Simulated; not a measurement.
The cell is a 6-atom cell of CsCuO started from a crystallographic database; cell and atoms were relaxed with r2SCAN. Space group Cmcm (No. 63), orthorhombic; conventional cell a = 5.962 Å, b = 10.532 Å, c = 4.989 Å, 26.11 Å³ an atom. Cs is surrounded by 4 O at 3.05–3.18 Å; Cu is surrounded by 2 O at 1.82 Å and 2 Cu at 2.49 Å; O is surrounded by 2 Cu at 1.82 Å and 4 Cs at 3.05–3.18 Å.

```yaml
crystal:
  lattice:
    - [4.98931, 0.00000, 0.00000]
    - [0.00000, 5.26612, 2.98101]
    - [0.00000, -5.26612, 2.98101]
  atoms:
    - { symbol: Cs, position: [0.25000, 0.31526, 0.68941] }
    - { symbol: Cs, position: [0.75000, 0.68941, 0.31526] }
    - { symbol: Cu, position: [0.00000, 0.00233, 0.00233] }
    - { symbol: Cu, position: [0.50000, 0.00233, 0.00233] }
    - { symbol: O, position: [0.25000, 0.87714, 0.12752] }
    - { symbol: O, position: [0.75000, 0.12752, 0.87714] }
```

The questions ask for values computed with a plane-wave code on this geometry. The values are computed, non-magnetic, and not measurements.

Given (6×6×6 mesh): PBE gives an indirect gap of 1.11 eV, from Γ to Γ–Y (0.20 of the way from Γ); the least direct gap is 1.12 eV at Γ–Y (0.20 of the way from Γ). Least and direct gap differ so little that the kind isn't settled.

Q: How does the gap change from PBE to PBE+SOC (6×6×6)?

A: The PBE+SOC gap is indirect, 1.11 eV (Γ to k = (0, -0.115, 0.109)), below the direct gap of 1.12 eV at Γ–Y (0.20 of the way from Γ). Least and direct gap differ so little that the kind isn't settled. The gap differs by 0.00 eV from PBE's.

Q: How does the gap change from PBE to r2SCAN (6×6×6)?

A: The r2SCAN gap is indirect, 1.30 eV (Γ to k = (0, -0.115, 0.109)), below the direct gap of 1.32 eV at Γ–Y (0.20 of the way from Γ). Least and direct gap differ so little that the kind isn't settled. The gap differs by +0.19 eV from PBE's.

Q: Estimate the gap with HSE06 on 4×4×4.

A: The HSE06 gap is indirect, 2.25 eV (Γ to k = (0, -0.115, 0.109)), below the direct gap of 2.27 eV at Γ–Y (0.20 of the way from Γ). Least and direct gap differ so little that the kind isn't settled. The gap differs by +1.14 eV from PBE's.

Q: What fraction of exact exchange does the dielectric-dependent hybrid take (1/ε∞ of PBE, averaged over directions)?

A: 0.247.

Only the levels marked +SOC include spin-orbit coupling.

Where an edge lies off the special points, it is a point of the mesh or the k point where a search put PBE's edge or least direct gap, reused for the other functionals, whose own edges may lie a little apart; PBE's own value is read along its path and can be a few hundredths of an eV high.

Coordinates of k points refer to the reciprocal vectors of the primitive cell of the runs.

The meshes of the hybrids are coarse, so their gaps aren't converged to the digits shown.

Time and hardware: 8 timed runs behind this (inputs of 6 atoms) took 11 s to 4.6 min of wall time each (median 45 s), on 2 threads of AMD EPYC 7R13 (Zen 3), plus one NVIDIA H100 GPU for 3 of the runs. For example: PBE band structure, 11 s on 2 threads; r2SCAN single point, 16 s on 2 threads; PBE relaxation, 32 s on 2 threads; r2SCAN relaxation, 50 s on 2 threads; HSE06 single point, 79 s on one NVIDIA H100 GPU, with 2 threads. This isn't a like-for-like benchmark. The hosts were shared, and the program was a development build.
